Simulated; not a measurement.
All numbers below come from DFT PBE, scalar-relativistic, plane waves, PAW. Settings: cutoff 420 eV, Γ-centred meshes spaced at most about 0.3 Å⁻¹ (2π included), Gaussian smearing. No spin polarisation.

Temperature and zero-point effects are left out.

Two forms of RbAu were relaxed alike.

A. Space group Fm-3m (No. 225), cubic, a = 7.128 Å. Around Rb lie 6 Au at 3.56 Å; around Au lie 6 Rb at 3.56 Å.

B. Space group Pm-3m (No. 221), cubic, a = 4.195 Å. Around Rb lie 8 Au at 3.63 Å and 6 Rb at 4.20 Å; Au has 8 Rb at 3.63 Å and 6 Au at 4.20 Å.

Question: Which would you expect to be lower, and how large is the difference?

Answer: B is lower, by 15 meV/atom. A has the rock salt type, space group Fm-3m (No. 225), 45.3 Å³/atom and a gap of 2.32 eV on its mesh; B has the caesium chloride type, space group Pm-3m (No. 221), 36.9 Å³/atom and a gap of 0.41 eV. Counting all near atoms (those within 1.25 times the shortest distance at each site; a plus sign parts nearer from farther groups), A has Rb 6, Au 6 and B has Rb 8+6, Au 8+6. The denser one is the lower, and pressure would at first widen the difference. Origin: A, invented; B, reached from a measured cell (COD), among other starts.

Spin–orbit coupling, which can matter for Au, is left out. Kohn–Sham gaps at this level usually fall short of measured ones. Cells relaxed within their symmetry can be saddle points.
